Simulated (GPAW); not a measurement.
# AgCl (Chlorargyrite) (Fm-3m) in GPAW: settings compared

The runs below take AgCl (Chlorargyrite) through equation of state, band structure, with LDA, BP86, vdW-DF.

All numbers are computed with GPAW 26.7.0; they aren't measurements. Logs are shortened: lines on timing, memory, paths and dates and some standing lists are left out, and cuts for length are marked. The log counts tension as positive stress, the text compression.

**Experimental background.**

From a printed reference work, data compilation, for a bulk crystal of AgCl: band gap 3.249 eV (indirect).

How close the calculation comes is told below.

## Step 1: The structure

The structure is cubic, space group Fm-3m (No. 225). Conventional cell: a = 5.470 Å, b = 5.470 Å, c = 5.470 Å, α = 90.00°, β = 90.00°, γ = 90.00°. Ag (site symmetry m-3m) has 6 Cl at 2.73 Å as nearest neighbours. Cl (site symmetry m-3m) is surrounded by 6 Ag at 2.73 Å.

## Step 2: Equation of state, LDA

run.py reads:

```python
from ase.eos import EquationOfState
from ase.io import Trajectory, read
from ase.units import GPa
from gpaw import GPAW, PW, setup_paths

setup_paths.insert(0, '.')

atoms = read('AgCl.xyz')

traj = Trajectory('eos.traj', 'w')
volumes, energies = [], []
for x in [0.94, 0.96, 0.98, 1.0, 1.02, 1.04, 1.06]:
    a = atoms.copy()
    a.set_cell(atoms.cell * x**(1 / 3), scale_atoms=True)
    calc = GPAW(mode=PW(600),
                xc='LDA',
                kpts={'size': (7, 7, 7), 'gamma': True},
                occupations={'name': 'fermi-dirac', 'width': 0.05},
                setups={'Ag': 'jth', 'Cl': 'jth'},
                nbands=-11,
                convergence={'density': 1e-05, 'energy': 1e-05},
                maxiter=150,
                txt=f'eos-{x:.2f}.txt')
    a.calc = calc
    energies.append(a.get_potential_energy(force_consistent=True))
    volumes.append(a.get_volume())
    p = -a.get_stress()[:3].mean() / GPa
    calc.write(f'eos-{x:.2f}.gpw')
    traj.write(a)
    print(f'{x:.2f} {volumes[-1]:10.4f} A^3 {energies[-1]:14.6f} eV {p:9.3f} GPa', flush=True)

v0, e0, B = EquationOfState(volumes, energies, eos='birchmurnaghan').fit()
print(f'V0 = {v0:.4f} A^3, E0 = {e0:.6f} eV, B0 = {B / GPa:.2f} GPa')
```

AgCl.xyz reads:

```xyz
2
Lattice="0.0000000000 2.7350000000 2.7350000000 2.7350000000 0.0000000000 2.7350000000 2.7350000000 2.7350000000 0.0000000000" Properties=species:S:1:pos:R:3 pbc="T T T"
Ag     0.0000000000      0.0000000000      0.0000000000
Cl     2.7350000000      2.7350000000      2.7350000000
```

Potentials or basis: JTH PAW 2.0, LDA, pw.

Launch:

```
$ OMP_NUM_THREADS=1 python run.py
```

The log of the run:

```text
__  _  _
 | _ |_)|_||  |
 |__||  | ||/\| - 26.7.0

Input parameters:
  mode=PW(ecut=600.0),
  convergence={'density': 1e-05, 'energy': 1e-05},
  kpts=MonkhorstPack(size=(7, 7, 7), gamma=True),
  maxiter=150,
  nbands=-11,
  occupations=Occupations(name='fermi-dirac', width=0.05),
  setups={'Ag': 'jth', 'Cl': 'jth'},
  xc=XC(name='LDA')

Diagonalizing LCAO Hamiltonian
Converting LCAO to pw mode

               Cl

       Ag

Atoms  # Å, Bohr magnetons
|   | symbol |        x |        y |        z |    initial magnetic moments |
|---|--------|----------|----------|----------|-----------------------------|
| 0 |     Ag | 0.000000 | 0.000000 | 0.000000 | ( 0.0000,  0.0000,  0.0000) |
| 1 |     Cl | 2.679168 | 2.679168 | 2.679168 | ( 0.0000,  0.0000,  0.0000) |

Unit cell  # Å
| periodic |        x |        y |        z |  lengths |    angles |
|----------|----------|----------|----------|----------|-----------|
|      yes | 0.000000 | 2.679168 | 2.679168 | 3.788916 | 60.000000 |
|      yes | 2.679168 | 0.000000 | 2.679168 | 3.788916 | 60.000000 |
|      yes | 2.679168 | 2.679168 | 0.000000 | 3.788916 | 60.000000 |

Number of symmetries: 48
Symmetry operations  # r_c * U_cc + t_c -> r_c
|    | kind |            matrix            |
|----|------|------------------------------|
|  0 |  σ   |  1, 0, 0,  1, 0,-1,  1,-1, 0 |
|  1 |  C2  |  1, 0, 0,  1,-1, 0,  1, 0,-1 |
|  2 |  E   |  1, 0, 0,  0, 1, 0,  0, 0, 1 |
|  3 |  σ   |  1, 0, 0,  0, 0, 1,  0, 1, 0 |
|  4 |  C4  |  1, 0,-1,  1, 0, 0,  1,-1, 0 |
|  5 |  S6  |  1, 0,-1,  1,-1, 0,  1, 0, 0 |
|  6 |  σ   |  1, 0,-1,  0, 1,-1,  0, 0,-1 |
|  7 |  C3  |  1, 0,-1,  0, 0,-1,  0, 1,-1 |
|  8 |  S6  |  1,-1, 0,  1, 0, 0,  1, 0,-1 |
|  9 |  C4  |  1,-1, 0,  1, 0,-1,  1, 0, 0 |
| 10 |  C3  |  1,-1, 0,  0,-1, 1,  0,-1, 0 |
| 11 |  σ   |  1,-1, 0,  0,-1, 0,  0,-1, 1 |
| 12 |  σ   |  0, 1, 0,  1, 0, 0,  0, 0, 1 |
| 13 |  C4  |  0, 1, 0,  0, 1,-1, -1, 1, 0 |
| 14 |  C3  |  0, 1, 0,  0, 0, 1,  1, 0, 0 |
| 15 |  S6  |  0, 1, 0, -1, 1, 0,  0, 1,-1 |
| 16 |  C2  |  0, 1,-1,  1, 0,-1,  0, 0,-1 |
| 17 |  σ   |  0, 1,-1,  0, 1, 0, -1, 1, 0 |
| 18 |  S4  |  0, 1,-1,  0, 0,-1,  1, 0,-1 |
| 19 |  C4  |  0, 1,-1, -1, 1, 0,  0, 1, 0 |
| 20 |  C3  |  0, 0, 1,  1, 0, 0,  0, 1, 0 |
| 21 |  σ   |  0, 0, 1,  0, 1, 0,  1, 0, 0 |
| 22 |  S6  |  0, 0, 1,  0,-1, 1, -1, 0, 1 |
| 23 |  C4  |  0, 0, 1, -1, 0, 1,  0,-1, 1 |
| 24 |  S4  |  0, 0,-1,  1, 0,-1,  0, 1,-1 |
| 25 |  C3  |  0, 0,-1,  0, 1,-1,  1, 0,-1 |
| 26 |  C2  |  0, 0,-1,  0,-1, 0, -1, 0, 0 |
| 27 |  S6  |  0, 0,-1, -1, 0, 0,  0,-1, 0 |
| 28 |  S4  |  0,-1, 1,  1,-1, 0,  0,-1, 0 |
| 29 |  C4  |  0,-1, 1,  0, 0, 1, -1, 0, 1 |
| 30 |  C2  |  0,-1, 1,  0,-1, 0,  1,-1, 0 |
| 31 |  σ   |  0,-1, 1, -1, 0, 1,  0, 0, 1 |
| 32 |  C3  |  0,-1, 0,  1,-1, 0,  0,-1, 1 |
| 33 |  S6  |  0,-1, 0,  0, 0,-1, -1, 0, 0 |
| 34 |  S4  |  0,-1, 0,  0,-1, 1,  1,-1, 0 |
| 35 |  C2  |  0,-1, 0, -1, 0, 0,  0, 0,-1 |
| 36 |  C2  | -1, 1, 0,  0, 1, 0,  0, 1,-1 |
| 37 |  S6  | -1, 1, 0,  0, 1,-1,  0, 1, 0 |
| 38 |  S4  | -1, 1, 0, -1, 0, 1, -1, 0, 0 |
| 39 |  C3  | -1, 1, 0, -1, 0, 0, -1, 0, 1 |
| 40 |  S6  | -1, 0, 1,  0, 0, 1,  0,-1, 1 |
| 41 |  C2  | -1, 0, 1,  0,-1, 1,  0, 0, 1 |
| 42 |  C3  | -1, 0, 1, -1, 1, 0, -1, 0, 0 |
| 43 |  S4  | -1, 0, 1, -1, 0, 0, -1, 1, 0 |
| 44 |  C2  | -1, 0, 0,  0, 0,-1,  0,-1, 0 |
| 45 |  i   | -1, 0, 0,  0,-1, 0,  0, 0,-1 |
| 46 |  σ   | -1, 0, 0, -1, 1, 0, -1, 0, 1 |
| 47 |  C2  | -1, 0, 0, -1, 0, 1, -1, 1, 0 |

BZ-sampling:
  Number of BZ points: 343
  Number of IBZ points: 20

  Monkhorst-Pack size: [7, 7, 7]
  Monkhorst-Pack shift: [0, 0, 0]

K-points  # in reciprocal-cell coordinates
|     |                                coordinates |     weight |
|-----|--------------------------------------------|------------|
|   0 | (  0.00000000,   0.00000000,   0.00000000) | 0.00291545 |
|   1 | (  0.14285714,   0.14285714,   0.00000000) | 0.01749271 |
|   2 | (  0.14285714,   0.14285714,   0.14285714) | 0.02332362 |
|   3 | (  0.28571429,   0.14285714,   0.14285714) | 0.03498542 |
|   4 | (  0.28571429,   0.28571429,   0.00000000) | 0.01749271 |
|   5 | (  0.28571429,   0.28571429,   0.14285714) | 0.06997085 |
|   6 | (  0.28571429,   0.28571429,   0.28571429) | 0.02332362 |
|   7 | (  0.42857143,  -0.28571429,  -0.28571429) | 0.03498542 |
|   8 | (  0.42857143,   0.28571429,  -0.42857143) | 0.13994169 |
|   9 | (  0.42857143,   0.28571429,  -0.28571429) | 0.06997085 |
| ... |                                            |            |
|  19 | (  0.42857143,   0.42857143,   0.42857143) | 0.02332362 |

Plane wave coefficients: 1308
Cutoff: 600.0 eV

Spin-components: 1 (collinear spins)
Bands:           20
Projectors:      10
Spin-degeneracy: 2
Datatype:        complex128

Parallelization:
  kpt:    1
  domain: 1
  band:   1

Density:
  Valence electrons: 18.0
  Components: 1
  Grid points: [24 24 24]
  Charge: 0.0  # |e|

Potential:
  Grid points: [24 24 24]

species:
  Ag:
    name:    Silver
    Z:       47.0
    valence: 11
    core:    36
    charge:  0.0  # [|e|]
    compensation charges:
      type: bessel
      rc: 1.17  # [Å]
      lmax: 2
    cutoffs:
      filter: 1.33  # [Å]
      core: 2.83  # [Å]
    projectors
    | kind |    occ | energy [eV] | rcut [Å] |
    |------|--------|-------------|----------|
    |   5s |  1.000 |      -4.713 |    1.331 |
    |    s |        |      47.620 |    1.331 |
    |   5p |  0.000 |      -0.843 |    1.331 |
    |    p |        |      40.817 |    1.331 |
    |   4d | 10.000 |      -7.662 |    1.113 |
    |    d |        |       0.000 |    1.113 |

    Using partial waves for Ag as LCAO basis

  Cl:
    name:    Chlorine
    Z:       17.0
    valence: 7
    core:    10
    charge:  0.0  # [|e|]
    compensation charges:
      type: sinc
      rc: 0.66  # [Å]
      lmax: 2
    cutoffs:
      filter: 0.95  # [Å]
      core: 1.51  # [Å]
    projectors
    | kind |    occ | energy [eV] | rcut [Å] |
    |------|--------|-------------|----------|
    |   3s |  2.000 |     -20.692 |    0.954 |
    |    s |        |      40.817 |    0.954 |
    |   3p |  5.000 |      -8.702 |    0.954 |
    |    p |        |      40.817 |    0.954 |

    Using partial waves for Cl as LCAO basis

Reference energy: -157043.755067  # eV

eigensolver:
  PPCG
  Converge bands: occupied
  niter=2

density mixing:
  MSR1-Mixer
  Pratt-step length: 0.05
  Maximum mixing coefficient: 0.75
  Old densities: 10
  SVD Regularization: 0.005
  Good broyden scale: 1.0
  Trust region scale: 1.0
  Backstep threshold: 4.0
  History deletion threshold: 6.0
  Fourier metric: weight=20.0, sigma=0.015

occupation numbers:
  Fermi-Dirac:
    width: 0.0500  # eV

poisson solver:
  ecut: 4800.0  # eV

xc functional:
  name: None

convergence criteria:
- Maximum integral of absolute [dens]ity change: 1e-05 electrons / valence electron
- Maximum [total energy] change in last 3 cyles: 1e-05 eV / valence electron
- Maximum integral of absolute [eigenst]ate change: 4e-08 eV^2 / valence electron
maximum number of iterations: 150

SCF iterations
|iter     | |      energy | eigst |  dens |
|---------|-|-------------|-------|-------|
|iter:   1| |   -7.010313 | -0.37 |       |
|iter:   2| |   -6.985427 | -1.76 | -1.45 |
|iter:   3| |   -6.859664 | -2.61 | -1.49 |
|iter:   4| |   -6.857392 | -4.22 | -2.05 |
|iter:   5| |   -6.856794 | -4.90 | -2.43 |
|iter:   6| |   -6.856792 | -6.65 | -3.48 |
|iter:   7| |   -6.856791c| -7.60c| -3.98 |
|iter:   8| |   -6.856791c| -8.72c| -5.49c|

Converged in 8 steps
Energy contributions relative to reference atoms: (reference = -157043.755067)

Energy contributions:
  Kinetic:           7.063976
  Coulomb:          -6.096252
  Zero:             -0.088598
  External:          0.000000
  Xc:               -7.735907
  Entropy:          -0.000022
  Spinorbit:         0.000000
  ----------------------------
  Free energy:      -6.856802
  Extrapolated:     -6.856791

dipole moment: (-45.395482, -45.395482, -45.395482)  # |e|*Ang

Fermi level: 4.260
Eigenvalues  # (at kpt = [0.000, 0.000, 0.000])
| band index |      eig [eV] | occ [0-2] |
|------------|---------------|-----------|
|          0 |       -11.916 |     2.000 |
|          1 |         0.915 |     2.000 |
|          2 |         0.915 |     2.000 |
|          3 |         0.915 |     2.000 |
|          4 |         0.964 |     2.000 |
|          5 |         0.964 |     2.000 |
|          6 |         1.166 |     2.000 |
|          7 |         1.166 |     2.000 |
|          8 |         1.166 |     2.000 |
|          9 |         4.531 |     0.009 |
|         10 |        14.434 |     0.000 |
|         11 |        14.434 |     0.000 |
|         12 |        14.434 |     0.000 |
|         13 |        15.908 |     0.000 |
|         14 |        17.510 |     0.000 |
|         15 |        17.510 |     0.000 |
|         16 |        17.540 |     0.000 |
|        ... |               |           |
|         19 |        24.648 |     0.000 |

Gap: 0.717 eV
Transition (v -> c):
  (s=0, k=19, n=8, [0.43, 0.43, 0.43]) -> (s=0, k=0, n=9, [0.00, 0.00, 0.00])
Direct/indirect transitions are different
Direct gap: 3.365 eV
Transition at: (s=0, k=0, n=8, [0.00, 0.00, 0.00])

Stress tensor  # eV/Ang^3
|         x |         y |        z |
|-----------|-----------|----------|
|  0.001276 | -0.000000 | 0.000000 |
| -0.000000 |  0.001276 | 0.000000 |
|  0.000000 |  0.000000 | 0.001276 |

# Writing to eos-0.94.gpw (mode='')
```

It took 78 s on 1 thread of Arm Neoverse V1, shared host; peak memory 0.2 GiB.

Results:

```
Equilibrium volume : 19.22 Å³/atom (rough: see the caveat)
Bulk modulus       : 70 GPa (rough)
```

Energy against volume, from the lowest point:
| volume (Å³/atom) | energy (meV/atom) |
| --- | --- |
| 19.231 | 0.00 |
| 19.640 | 1.90 |
| 20.049 | 7.18 |
| 20.458 | 15.15 |
| 20.868 | 25.83 |
| 21.277 | 38.58 |
| 21.686 | 53.19 |

Caveat: the minimum lies near or beyond the end of the volumes run; the program truncates these outside data sets.

## Step 3: Equation of state, BP86

Changes to run.py since step 2:

```diff
@@ -7,3 +7,3 @@
 
-atoms = read('AgCl.xyz')
+atoms = read('POSCAR')
 
@@ -15,7 +15,6 @@
     calc = GPAW(mode=PW(600),
-                xc='LDA',
+                xc='GGA_X_B88+GGA_C_P86',
                 kpts={'size': (7, 7, 7), 'gamma': True},
                 occupations={'name': 'fermi-dirac', 'width': 0.05},
-                setups={'Ag': 'jth', 'Cl': 'jth'},
-                nbands=-11,
+                nbands=23,
                 convergence={'density': 1e-05, 'energy': 1e-05},
```

POSCAR reads:

```
AgCl
1.0
    0.0000000000      2.7350000000      2.7350000000
    2.7350000000      0.0000000000      2.7350000000
    2.7350000000      2.7350000000      0.0000000000
Ag Cl
1 1
Direct
    0.0000000000      0.0000000000      0.0000000000
    0.5000000000      0.5000000000      0.5000000000
```

Potentials or basis: PAW data sets generated in the run's folder for this functional, pw.

Launch:

```
$ gpaw-setup -f GGA_X_B88+GGA_C_P86 Ag Cl
$ OMP_NUM_THREADS=1 python run.py
```

Wall time 1.8 min (1 thread of Arm Neoverse V1, shared host); peak memory 0.25 GiB.

The run converged. Its results:

* Equilibrium volume: 22.08 Å³/atom (rough: see the caveat)
* Bulk modulus: 44 GPa (rough)

Energy against volume, from the lowest point:
| volume (Å³/atom) | energy (meV/atom) |
| --- | --- |
| 19.231 | 65.98 |
| 19.640 | 46.02 |
| 20.049 | 30.26 |
| 20.458 | 18.10 |
| 20.868 | 9.25 |
| 21.277 | 3.32 |
| 21.686 | 0.00 |

Caveat: the minimum lies near or beyond the end of the volumes run.

## Step 4: Band structure, vdW-DF, spin-orbit coupling, no magnetisation

run.py reads:

```python
import numpy as np
from ase.dft.bandgap import bandgap
from ase.io import read, write
from gpaw import GPAW, PW
from gpaw.spinorbit import soc_eigenstates

atoms = read('AgCl.xyz')

calc = GPAW(mode=PW(600),
            xc={'name': 'vdW-DF', 'backend': 'libvdwxc'},
            kpts={'size': (7, 7, 7), 'gamma': True},
            occupations={'name': 'fermi-dirac', 'width': 0.05},
            nbands=23,
            convergence={'density': 1e-05, 'energy': 1e-05},
            maxiter=150,
            txt='gpaw.txt')
atoms.calc = calc
energy = atoms.get_potential_energy()
forces = atoms.get_forces()
calc.write('gs.gpw')
write('result.traj', atoms)
print(f'Energy: {energy:.6f} eV')
print('Forces (eV/A):')
print(forces.round(4))
print('Fermi level:', round(calc.get_fermi_level(), 4), 'eV')
print(f'Gap: {bandgap(calc)[0]:.4f} eV, direct: {bandgap(calc, direct=True)[0]:.4f} eV')

path = atoms.cell.bandpath('GXWKGLUWLK,UX', npoints=80, eps=1e-4)
bs_calc = calc.fixed_density(kpts=path, symmetry='off', nbands=35,
                             convergence={'bands': 'CBM+6.0', 'eigenstates': 1e-6}, txt='bands.txt')
bs = bs_calc.band_structure()
bs.write('bs.json')
print(f'Gap on the path: {bandgap(bs_calc)[0]:.4f} eV')

soc = soc_eigenstates(bs_calc, theta=0, phi=0)
np.savetxt('soc_bands.dat', soc.eigenvalues(), fmt='%.4f')
mesh = soc_eigenstates('gs.gpw', theta=0, phi=0)
np.savetxt('soc_mesh.dat', mesh.eigenvalues(), fmt='%.4f')
print('Fermi level with spin-orbit coupling:', round(mesh.fermi_level, 4), 'eV')
```

AgCl.xyz is that of step 2.

Potentials or basis: GPAW PAW data sets (gpaw-data 1.2.1), pw.

Launch:

```
$ OMP_NUM_THREADS=1 python run.py
```

Wall time 54 s (1 thread of Arm Neoverse V1, shared host); peak memory 0.32 GiB.

Results (log left out):

* Free energy: -74.5433 eV
* Band gap on the k mesh: 1.22 eV, indirect (least direct gap 3.52 eV)
* Band gap along the path: 1.14 eV, indirect (least direct gap 3.32 eV)

Levels at the corners of the path, in eV from the valence-band top:
```csv
point,band 20,band 21,band 22,band 23,band 24,band 25,band 26,band 27,band 28
Γ,-2.41,-2.38,-2.38,-2.38,-2.38,1.14,1.14,10.79,10.79
X,-2.34,-1.93,-1.93,-1.79,-1.79,2.48,2.48,8.15,8.15
W,-1.93,-1.86,-1.86,-1.23,-1.23,4.35,4.35,8.02,8.02
K,-1.90,-1.65,-1.65,-1.11,-1.11,3.74,3.74,7.45,7.45
Γ,-2.41,-2.38,-2.38,-2.38,-2.38,1.14,1.14,10.79,10.79
L,-1.79,-0.05,-0.05,0.00,0.00,4.39,4.39,6.86,6.86
U,-1.90,-1.65,-1.65,-1.11,-1.11,3.74,3.74,7.45,7.45
W,-1.93,-1.86,-1.86,-1.23,-1.23,4.35,4.35,8.02,8.02
L,-1.79,-0.05,-0.05,0.00,0.00,4.39,4.39,6.86,6.86
K,-1.90,-1.65,-1.65,-1.11,-1.11,3.74,3.74,7.45,7.45
U,-1.90,-1.65,-1.65,-1.11,-1.11,3.74,3.74,7.45,7.45
X,-2.34,-1.93,-1.93,-1.79,-1.79,2.48,2.48,8.15,8.15
```

Caveat: spin-orbit coupling was added after a scalar SCF, so levels and gaps hold it while energy, forces, pressure and moments don't; this program's spin-orbit splittings come out too wide for heavy elements; the PAW data sets were made with another functional, which shifts forces and pressure a little.

## Step 5: Against experiment

Step 4. A measured gap of AgCl is 3.249 eV (indirect; a printed reference work, data compilation); the calculated 1.14 eV misses it by -2.11 eV. So large a miss can be the level of theory's own, or it may mean another phase, state or a wrong row. The value is that of vdW-DF, without temperature or zero-point motion.
